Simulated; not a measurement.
# Pb2O (P1): convergence with k mesh

Aim: find how far k mesh must go before the results for Pb2O settle, at LDA. This setting moves, with any that are tied to it; all else stays.

All numbers are computed with an electronic-structure code; they aren't measurements. Logs are shortened: lines on timing, memory, paths and dates and some standing lists are left out, and cuts for length are marked.

## 1. The cell of the first run

The typed cell holds 6 atoms: a = 5.380 Å, b = 5.380 Å, c = 5.380 Å, α = 90.00°, β = 90.00°, γ = 90.00°.

The cell isn't the ideal one: atoms moved at random, drawn with an rms of 0.05 Å.

## 2. With k mesh 2 × 2 × 2

Contents of input.yaml:

```yaml
crystal:
  lattice:
    - [5.38, 0.0, 0.0]
    - [0.0, 5.38, 0.0]
    - [0.0, 0.0, 5.38]
  atoms:
    - { symbol: Pb, position: [0.737886, 0.261976, 0.754375] }
    - { symbol: Pb, position: [0.258309, 0.748504, 0.746881] }
    - { symbol: Pb, position: [0.747864, 0.750824, 0.252545] }
    - { symbol: Pb, position: [0.252995, 0.246893, 0.254714] }
    - { symbol: O, position: [0.496074, 0.494393, 0.506588] }
    - { symbol: O, position: [-0.005627, 0.000744, -0.00063] }
hamiltonian:
  xc: lda
  pseudopotentials: { kind: paw }
kpoints:
  mp_grid: { grid: [2, 2, 2] }
scf:
  occupations: { method: fermi_dirac, width: 0.05 }
output:
  forces: true
  stress: true
  eigenvalues: true
```

Potentials or basis: built-in PAW.

Command:

```bash
$ dft run input.yaml --threads 2 --pin off --max-ram 5632MiB --backend cpu --events-out ev --progress --plain --runs-dir out
```

It took 1.6 s on 2 threads of Arm Neoverse V1, shared host; peak memory 0.38 GiB.

What came out:

```yaml
Free_energy: -47516.6882 eV
Pressure: -1.6 GPa
Largest_force: 0.759 eV/Å
Band_gap_on_the_k_mesh: none (metal or under the smearing width)
```

## 3. With k mesh 3 × 3 × 3

Changes to input.yaml since step 2:

```diff
@@ -16,3 +16,3 @@
 kpoints:
-  mp_grid: { grid: [2, 2, 2] }
+  mp_grid: { grid: [3, 3, 3] }
 scf:
```

Potentials or basis: built-in PAW.

Command:

```bash
$ dft run input.yaml --threads 2 --pin off --max-ram 5632MiB --backend cpu --events-out ev --progress --plain --runs-dir out
```

Run time: 4.7 s. Hardware: 2 threads of Arm Neoverse V1, shared host; peak memory 0.35 GiB.

Results:

* Free energy: -47516.6604 eV
* Pressure: -0.9 GPa
* Largest force: 0.624 eV/Å

## 4. With k mesh 4 × 4 × 4

Changes to input.yaml since step 3:

```diff
@@ -16,3 +16,3 @@
 kpoints:
-  mp_grid: { grid: [3, 3, 3] }
+  mp_grid: { grid: [4, 4, 4] }
 scf:
```

Command:

```bash
$ dft run input.yaml --threads 2 --pin off --max-ram 5632MiB --backend cpu --events-out ev --progress --plain --runs-dir out
```

Wall time 12 s (2 threads of Arm Neoverse V1, shared host); peak memory 0.43 GiB.

What came out:

* Free energy: -47516.9230 eV
* Pressure: -1.7 GPa
* Largest force: 0.719 eV/Å
* Band gap on the k mesh: none (metal or under the smearing width)

## 5. With k mesh 5 × 5 × 5

Changes to input.yaml since step 4:

```diff
@@ -16,3 +16,3 @@
 kpoints:
-  mp_grid: { grid: [4, 4, 4] }
+  mp_grid: { grid: [5, 5, 5] }
 scf:
```

Command:

```bash
$ dft run input.yaml --threads 2 --pin off --max-ram 5632MiB --backend cpu --events-out ev --progress --plain --runs-dir out
```

It took 22 s on 2 threads of Arm Neoverse V1, shared host; peak memory 0.52 GiB.

Results (log left out):

| Quantity | Value |
| --- | --- |
| Free energy | -47516.8222 eV |
| Pressure | -1.6 GPa |
| Largest force | 0.697 eV/Å |
| Band gap on the k mesh | none (metal or under the smearing width) |

## 6. With k mesh 6 × 6 × 6

Changes to input.yaml since step 5:

```diff
@@ -16,3 +16,3 @@
 kpoints:
-  mp_grid: { grid: [5, 5, 5] }
+  mp_grid: { grid: [6, 6, 6] }
 scf:
```

Potentials or basis: built-in PAW.

Command:

```bash
$ dft run input.yaml --threads 2 --pin off --max-ram 5632MiB --backend cpu --events-out ev --progress --plain --runs-dir out
```

Run time: 40 s. Hardware: 2 threads of Arm Neoverse V1, shared host; peak memory 0.69 GiB.

The run converged. Its results:

```yaml
Free_energy: -47516.8930 eV
Pressure: -1.7 GPa
Largest_force: 0.711 eV/Å
Band_gap_on_the_k_mesh: none (metal or under the smearing width)
```

## 7. With k mesh 7 × 7 × 7

Changes to input.yaml since step 6:

```diff
@@ -16,3 +16,3 @@
 kpoints:
-  mp_grid: { grid: [6, 6, 6] }
+  mp_grid: { grid: [7, 7, 7] }
 scf:
```

Command:

```bash
$ dft run input.yaml --threads 2 --pin off --max-ram 5632MiB --backend cpu --events-out ev --progress --plain --runs-dir out
```

Run time: 63 s. Hardware: 2 threads of Arm Neoverse V1, shared host; peak memory 0.9 GiB.

Results (log left out):

```yaml
Free_energy: -47516.8665 eV
Pressure: -1.7 GPa
Largest_force: 0.713 eV/Å
Band_gap_on_the_k_mesh: none (metal or under the smearing width)
```

## 8. With k mesh 8 × 8 × 8

Changes to input.yaml since step 7:

```diff
@@ -16,3 +16,3 @@
 kpoints:
-  mp_grid: { grid: [7, 7, 7] }
+  mp_grid: { grid: [8, 8, 8] }
 scf:
```

Potentials or basis: built-in PAW.

Command:

```bash
$ dft run input.yaml --threads 2 --pin off --max-ram 5632MiB --backend cpu --events-out ev --progress --plain --runs-dir out
```

Output:

```text
Warning: RAYON_NUM_THREADS=2 ignored (pool sized by the plan → 2); use --threads N
Engine: dft, aarch64-unknown-linux-gnu
Pseudopotentials: kind: paw
Pseudopotential: Pb, paw, valence charge 14, recommended cutoff 420 eV (normal), Pb.paw
Pseudopotential: O, paw, valence charge 6, recommended cutoff 420 eV (normal), O.paw
Functional definition: SPW92
  exchange = slater_x
  correlation = pw_c
Crystal: 6 atoms, lattice volume = 155.721 Å³
Basis set: ecut = 420 eV, 2969 PW (Γ)
Bands: 41, of which v1, the nominal top of the filled ones, is band 34 counted from 1 (33 counted from 0)
Symmetry: 1 space group operations
Space group: P1 (ITA 1), of the structure as read, at distance tolerance 5.4e-5 Å
k-points: 260 of 512 (time reversal used)
Non-local potential: Pb, projectors of the file, l = 0: 2, l = 1: 2, l = 2: 2, l = 3: 2
Non-local potential: O, projectors of the file, l = 0: 2, l = 1: 2, l = 2: 1
PAW form: soft (Blöchl's): semilocal exchange-correlation on the pseudo side does not see the compensation charge
PAW frozen core: Pb, regenerated for the run's functional, and the local potential with it (the file was generated under x = pbe(κ = 0.804, μ = 0.2195149727645171), c = pbe(β = 0.06672455060314922))
PAW frozen core: O, regenerated for the run's functional, and the local potential with it (the file was generated under x = pbe(κ = 0.804, μ = 0.2195149727645171), c = pbe(β = 0.06672455060314922))
PAW one-centre angular grid: Pb, 590 points (default); XC on 64 Gauss nodes
PAW one-centre angular grid: O, 110 points (default); XC on 64 Gauss nodes
Initial density: superposition of atomic densities (neutral atoms: chi_scale 0, normalization atom), corrected by the library's trained network
Initial wavefunctions: pseudopotential atomic-orbital guess
Functional: x = slater, c = lda
SCF iter   1: F=—  HF=-47516.945255 eV  |F-HF|=—  |Δ(HF+E_count)|=         —  Δρ=1.59e-2  dr2=4.07e-1  ethr=1.77e-3  ⟨swp⟩=8.6  Hψ=51776  notcnv=0  defer=80
preconditioner: auto → Kerker (q_TF=auto, 2.376 Å⁻¹)  [metal: Δε(μ)=0.029 eV  Ē_g=14.759 eV  σ=0.050 eV  W_gap=0.14  n_scr=32 (ndim 8)  ℏωp=24.5 eV  f_vac=0.008  D(μ)=1.86/eV (n_scr^D=6)]
SCF iter   2: F=—  HF=-47516.884890 eV  |F-HF|=—  |Δ(HF+E_count)|=   6.04e-2  Δρ=5.90e-3  dr2=6.30e-2  ethr=5.99e-4  ⟨swp⟩=2.0  Hψ=13937  notcnv=0  defer=409
SCF iter   3: F=—  HF=-47516.874722 eV  |F-HF|=—  |Δ(HF+E_count)|=   1.02e-2  Δρ=1.14e-3  dr2=1.86e-3  ethr=9.26e-5  ⟨swp⟩=2.0  Hψ=13398  notcnv=0  defer=449
SCF iter   4: F=—  HF=-47516.874765 eV  |F-HF|=—  |Δ(HF+E_count)|=   4.30e-5  Δρ=2.18e-4  dr2=1.08e-4  ethr=2.73e-6  ⟨swp⟩=2.6  Hψ=17207  notcnv=0  defer=449
SCF iter   5: F=—  HF=-47516.874776 eV  |F-HF|=—  |Δ(HF+E_count)|=   1.18e-5  Δρ=9.00e-5  dr2=2.11e-5  ethr=1.59e-7  ⟨swp⟩=2.2  Hψ=16998  notcnv=0  defer=449
SCF iter   6: F=—  HF=-47516.874775 eV  |F-HF|=—  |Δ(HF+E_count)|=   1.66e-6  Δρ=4.66e-5  dr2=3.49e-6  ethr=3.10e-8  ⟨swp⟩=2.0  Hψ=12266  notcnv=0  defer=449
SCF iter   7: F=—  HF=-47516.874774 eV  |F-HF|=—  |Δ(HF+E_count)|=   4.07e-7  Δρ=9.32e-6  dr2=1.59e-7  ethr=5.13e-9  ⟨swp⟩=2.0  Hψ=18732  notcnv=0  defer=449
SCF iter   8: F=-47516.874774 eV  HF=-47516.874774 eV  |F-HF|=3.28e-9  |Δ(HF+E_count)|=   1.01e-8  Δρ=2.54e-6  dr2=7.78e-9  ethr=1.47e-10  ⟨swp⟩=11.2  Hψ=49109  notcnv=0
SCF 1 converged in 8 iterations: F = -47516.874774 eV  dr2 = 7.78e-9
SCF converged after 8 iterations
Free energy (F): -47516.874774 eV
Harris-Foulkes:  -47516.874774 eV  (|F-HF|=3.28e-9)
Internal energy: -47516.860689 eV  (E = F + TS)
E sigma→0 (E₀):  -47516.867732 eV
Entropy (-TS):   -0.014085 eV (-2.347 meV/atom)
Fermi energy:    7.785609 eV
--- Per-component energies (eV) ---
  E_band       = -281.449507
  E_kinetic    = 1500.046468
  E_local      = -5424.706588  (includes V_loc(G=0)·N_el)
  E_nonlocal   = 1518.319190
  E_hartree    = 2129.526574
  E_xc         = -1018.672552
  E_vxc        = -716.755304  (∫ρ·V_xc dr)
  E_paw        = -40703.177786  (= ΣΔE_a)
  E_vpaw       = -1417.410204  (= ΣTr[D̂ρ^β])
  E_aug_tail   = 0.005026  (compensation charges beyond the density's cutoff)
  E_ewald      = -5518.084010
  E_core_change = -0.117011  (= ΣΔE_core)
  E_smearing   = -0.014085  (= −TS)
  E_closure    = -0.000000  (closes the sum)
  Σ components = -47516.874774   (vs F -47516.874774, Δ=0.00e0)
--- Forces (eV/Å), atoms counted from 1 ---
  atom   1  Pb     0.43555228    -0.38837334     0.40165896
  atom   2  Pb    -0.35394854     0.37932708     0.32745324
  atom   3  Pb     0.19338070     0.19058331    -0.19978353
  atom   4  Pb    -0.25643189    -0.24194935    -0.28287244
  atom   5  O     -0.05329609     0.15698962    -0.31114688
  atom   6  O      0.03472668    -0.09658440     0.06469744
  max |Σ_I F_I| component: 1.69e-5 eV/Å
--- Stress (GPa, compression-positive) ---
       -1.653951      -0.553997       0.431753
       -0.553997      -1.638876      -0.090892
        0.431753      -0.090892      -1.641523
  P = ⅓ Tr σ = -1.6448 GPa (-16.448 kbar)
--- Band table (eV; the first three rows and the last of 260) ---
  k-point 0: bands = ["-10.6636", "-9.2523", "-8.5786", "-8.5775", "-8.5268", "-8.5214", "-8.5188", "-8.4780", "-8.4756", "-8.4633", "-8.3911", "-8.3849", "-8.3820", "-8.3679", "-8.3663", "-8.2902", "-8.2886", "-8.2788", "-8.2751", "-8.2655", "-8.2579", "-7.2288", "-0.3046", "0.2801", "0.3140", "0.3622", "3.8724", "3.9166", "3.9283", "5.7587", "5.7706", "7.1727", "7.2356", "7.3492", "9.8979", "9.9082", "9.9186", "10.4947", "13.0400", "13.1546", "13.1927"]
  k-point 1: bands = ["-10.6400", "-9.3512", "-8.5748", "-8.5701", "-8.5230", "-8.5175", "-8.5149", "-8.4706", "-8.4683", "-8.4404", "-8.3956", "-8.3896", "-8.3853", "-8.3700", "-8.3642", "-8.2949", "-8.2923", "-8.2832", "-8.2710", "-8.2639", "-8.1933", "-7.2458", "-0.3404", "0.2173", "0.3048", "0.3616", "3.8878", "3.9258", "4.0283", "5.8615", "6.0058", "7.0454", "7.1294", "7.2630", "9.5594", "9.8749", "9.9311", "10.6298", "12.5520", "12.7809", "12.8329"]
  k-point 2: bands = ["-10.5746", "-9.5530", "-8.5643", "-8.5488", "-8.5176", "-8.5088", "-8.5027", "-8.4519", "-8.4494", "-8.4236", "-8.4114", "-8.4011", "-8.3938", "-8.3772", "-8.3572", "-8.3135", "-8.3082", "-8.2889", "-8.2846", "-8.2667", "-7.9910", "-7.3001", "-0.4188", "0.0216", "0.3190", "0.3791", "3.8935", "3.9442", "4.3448", "6.1442", "6.5097", "6.7763", "6.9664", "7.1064", "8.8119", "9.8104", "9.9065", "10.9686", "11.3831", "12.5287", "12.5841"]
  k-point 259: bands = ["-10.6565", "-9.2664", "-8.5232", "-8.5190", "-8.5161", "-8.5057", "-8.5004", "-8.4975", "-8.4638", "-8.4626", "-8.4490", "-8.4153", "-8.4136", "-8.3848", "-8.3840", "-8.3063", "-8.3053", "-8.2942", "-8.2847", "-8.2725", "-8.2653", "-6.9416", "-0.4184", "-0.3898", "-0.3461", "2.2800", "3.1293", "3.1376", "3.1598", "6.7910", "6.8167", "6.8947", "7.0169", "7.1011", "7.1305", "9.1553", "12.3513", "12.3634", "12.4234", "12.4300", "12.4364"]
```

It took 93 s on 2 threads of Arm Neoverse V1, shared host; peak memory 1.2 GiB.

Results:

| Quantity | Value |
| --- | --- |
| Free energy | -47516.8748 eV |
| Pressure | -1.6 GPa |
| Largest force | 0.708 eV/Å |
| Band gap on the k mesh | none (metal or under the smearing width) |

## 9. The series at a glance

```csv
k mesh,"energy less the tightest run, at zero smearing (meV/atom)",pressure (GPa),largest force (eV/Å),SCF cycles,CPU time (s),peak memory (GiB)
2 × 2 × 2,32.57,-1.62,0.759,7,3.1,0.38
3 × 3 × 3,36.03,-0.89,0.624,7,9.1,0.35
4 × 4 × 4,-7.37,-1.73,0.719,8,23,0.43
5 × 5 × 5,10.12,-1.59,0.697,8,45,0.52
6 × 6 × 6,-3.19,-1.67,0.711,8,80,0.69
7 × 7 × 7,1.87,-1.72,0.713,8,120,0.9
8 × 8 × 8,0.00,-1.64,0.708,8,190,1.2
```

Against the tightest run, the pressure stays within 0.1 GPa from 4 × 4 × 4 on; the largest force stays within 0.005 eV/Å from 6 × 6 × 6 on. Not settled before the last step: the energy (to 1 meV/atom). Meshes of other sizes hit other points, so gaps and Fermi surfaces needn't settle smoothly. The tightest run that finished is the yardstick and may itself not be fully converged.

Caveats: the PAW data sets come from PBE, with cores solved anew for the run's functional, which leaves a small shift of forces and pressure.
